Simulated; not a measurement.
# Band table of LaSb

```xyz
2
Lattice="0.0000 3.2450 3.2450 3.2450 0.0000 3.2450 3.2450 3.2450 0.0000" Properties=species:S:1:pos:R:3 pbc="T T T"
La    0.0000    0.0000    0.0000
Sb    3.2450    3.2450    3.2450
```

Atom numbers follow the list: La1, Sb2.

The cell is COD entry 1537613, as deposited and not checked against the literature; nothing was relaxed.

Spin–orbit coupling is left out, though it moves levels of the heavy atoms by tenths of an eV or more.

Method: DFT, PBE, all-electron LAPW, scalar-relativistic.

Numerical set-up: a Γ-centred 10×10×10 k mesh, Fermi–Dirac smearing of 0.05 eV, basis error target 1 meV/atom, no spin polarisation.

Path points, in fractions of the reciprocal vectors: Γ (0.000, 0.000, 0.000), X (0.500, 0.000, 0.500), U (0.625, 0.250, 0.625), K (0.375, 0.375, 0.750), L (0.500, 0.500, 0.500), W (0.500, 0.250, 0.750). Levels in eV from the Fermi level; bands 20 to 30, counted from the lowest band of the run. The gap is zero.

```
# k(1/Å) point b20 b21 b22 b23 b24 b25 b26 b27 b28 b29 b30
0.000 Γ -16.14 -16.14 -16.14 -8.95 0.20 0.20 0.20 1.28 1.28 1.28 1.94
0.121 - -16.15 -16.14 -16.14 -8.89 -0.25 0.10 0.10 1.17 1.43 1.43 1.98
0.242 - -16.18 -16.15 -16.15 -8.74 -1.04 -0.09 -0.09 0.91 1.71 1.71 2.01
0.363 - -16.23 -16.17 -16.17 -8.55 -1.71 -0.24 -0.24 0.61 1.93 1.93 2.04
0.484 - -16.27 -16.19 -16.19 -8.39 -2.10 -0.32 -0.32 0.33 2.06 2.06 2.07
0.605 - -16.32 -16.20 -16.20 -8.31 -2.16 -0.35 -0.35 0.08 2.09 2.12 2.12
0.726 - -16.35 -16.22 -16.22 -8.32 -1.94 -0.33 -0.33 -0.10 2.10 2.14 2.16
0.847 - -16.37 -16.23 -16.23 -8.36 -1.65 -0.29 -0.29 -0.21 2.10 2.13 2.18
0.968 X -16.38 -16.23 -16.23 -8.38 -1.50 -0.28 -0.28 -0.25 2.11 2.13 2.18
1.011 - -16.38 -16.24 -16.23 -8.37 -1.50 -0.44 -0.30 -0.10 2.11 2.13 2.18
1.054 - -16.38 -16.24 -16.23 -8.36 -1.50 -0.62 -0.35 0.05 2.10 2.13 2.18
1.096 - -16.38 -16.25 -16.23 -8.33 -1.50 -0.81 -0.43 0.20 2.10 2.13 2.18
1.139 - -16.37 -16.26 -16.22 -8.30 -1.50 -1.02 -0.53 0.35 2.10 2.12 2.18
1.182 - -16.36 -16.27 -16.22 -8.26 -1.50 -1.23 -0.65 0.51 2.09 2.11 2.17
1.225 - -16.36 -16.28 -16.21 -8.21 -1.50 -1.44 -0.77 0.68 2.08 2.10 2.17
1.268 - -16.35 -16.30 -16.21 -8.16 -1.64 -1.49 -0.89 0.85 2.07 2.09 2.17
1.310 U -16.34 -16.31 -16.20 -8.11 -1.84 -1.48 -1.01 1.03 2.06 2.07 2.16
1.385 - -16.34 -16.31 -16.20 -8.08 -1.94 -1.47 -1.09 1.16 2.02 2.09 2.16
1.459 - -16.35 -16.30 -16.20 -8.05 -2.02 -1.46 -1.19 1.35 1.95 2.11 2.16
1.533 - -16.35 -16.29 -16.21 -8.03 -2.08 -1.43 -1.27 1.55 1.86 2.12 2.16
1.607 - -16.35 -16.28 -16.21 -8.02 -2.10 -1.41 -1.31 1.72 1.73 2.13 2.15
1.681 - -16.35 -16.29 -16.21 -8.03 -2.08 -1.43 -1.27 1.55 1.86 2.12 2.16
1.755 - -16.35 -16.30 -16.20 -8.05 -2.02 -1.46 -1.19 1.35 1.95 2.11 2.16
1.829 - -16.34 -16.31 -16.20 -8.08 -1.94 -1.47 -1.09 1.16 2.02 2.09 2.16
1.903 K -16.34 -16.31 -16.20 -8.11 -1.84 -1.48 -1.01 1.03 2.06 2.07 2.16
2.032 - -16.35 -16.31 -16.18 -7.96 -2.34 -1.43 -1.30 1.56 2.00 2.02 2.15
2.160 - -16.37 -16.27 -16.15 -7.91 -2.61 -1.47 -1.33 1.90 1.91 1.95 2.14
2.288 - -16.37 -16.23 -16.14 -7.98 -2.57 -1.48 -1.15 1.77 1.85 2.03 2.13
2.417 - -16.33 -16.20 -16.13 -8.19 -2.22 -1.32 -0.90 1.62 1.71 2.04 2.12
2.545 - -16.27 -16.17 -16.13 -8.45 -1.64 -1.00 -0.58 1.47 1.55 1.93 2.10
2.673 - -16.21 -16.15 -16.13 -8.71 -0.91 -0.55 -0.23 1.36 1.41 1.69 2.07
2.802 - -16.16 -16.14 -16.14 -8.88 -0.18 -0.06 0.07 1.29 1.32 1.43 2.00
2.930 Γ -16.14 -16.14 -16.14 -8.95 0.20 0.20 0.20 1.28 1.28 1.28 1.94
3.035 - -16.15 -16.14 -16.14 -8.90 -0.04 0.05 0.05 1.31 1.33 1.33 1.98
3.140 - -16.19 -16.14 -16.14 -8.78 -0.58 -0.28 -0.28 1.33 1.46 1.46 2.08
3.245 - -16.25 -16.14 -16.14 -8.59 -1.21 -0.65 -0.65 1.36 1.62 1.62 2.16
3.349 - -16.31 -16.14 -16.14 -8.35 -1.83 -0.99 -0.99 1.43 1.79 1.79 2.19
3.454 - -16.38 -16.14 -16.14 -8.10 -2.38 -1.27 -1.27 1.54 1.92 1.92 2.21
3.559 - -16.43 -16.14 -16.14 -7.86 -2.83 -1.47 -1.47 1.67 2.00 2.00 2.22
3.664 - -16.46 -16.14 -16.14 -7.69 -3.12 -1.60 -1.60 1.77 2.03 2.03 2.22
3.769 L -16.48 -16.14 -16.14 -7.63 -3.23 -1.64 -1.64 1.82 2.04 2.04 2.23
3.854 - -16.47 -16.15 -16.14 -7.65 -3.19 -1.63 -1.63 1.81 2.03 2.04 2.22
3.940 - -16.46 -16.17 -16.15 -7.70 -3.07 -1.59 -1.57 1.80 2.00 2.04 2.21
4.025 - -16.44 -16.19 -16.16 -7.78 -2.88 -1.54 -1.50 1.78 1.94 2.06 2.19
4.111 - -16.41 -16.23 -16.17 -7.87 -2.64 -1.49 -1.41 1.75 1.87 2.08 2.18
4.196 - -16.38 -16.26 -16.19 -7.95 -2.37 -1.44 -1.34 1.73 1.79 2.10 2.16
4.282 - -16.35 -16.28 -16.21 -8.02 -2.10 -1.41 -1.31 1.72 1.73 2.13 2.15
4.368 - -16.32 -16.30 -16.23 -8.07 -1.87 -1.39 -1.35 1.71 1.71 2.14 2.15
4.453 W -16.31 -16.31 -16.25 -8.08 -1.76 -1.39 -1.39 1.71 1.71 2.15 2.15
4.514 - -16.32 -16.29 -16.25 -8.10 -1.71 -1.43 -1.32 1.53 1.85 2.15 2.16
4.574 - -16.34 -16.28 -16.25 -8.13 -1.58 -1.47 -1.24 1.31 1.94 2.14 2.16
4.635 - -16.35 -16.27 -16.24 -8.18 -1.48 -1.37 -1.14 1.05 2.01 2.13 2.17
4.695 - -16.36 -16.26 -16.24 -8.24 -1.50 -1.11 -1.01 0.78 2.05 2.13 2.17
4.756 - -16.37 -16.25 -16.24 -8.29 -1.50 -0.86 -0.83 0.51 2.08 2.13 2.18
4.816 - -16.38 -16.24 -16.24 -8.34 -1.50 -0.68 -0.56 0.24 2.10 2.13 2.18
4.877 - -16.38 -16.24 -16.24 -8.37 -1.50 -0.49 -0.36 -0.02 2.10 2.13 2.18
4.937 X -16.38 -16.23 -16.23 -8.38 -1.50 -0.28 -0.28 -0.25 2.11 2.13 2.18
```

Cost: the run behind this (2 atoms in its input) took 22 s (wall time) on one thread (processor not recorded). The program was a development build.
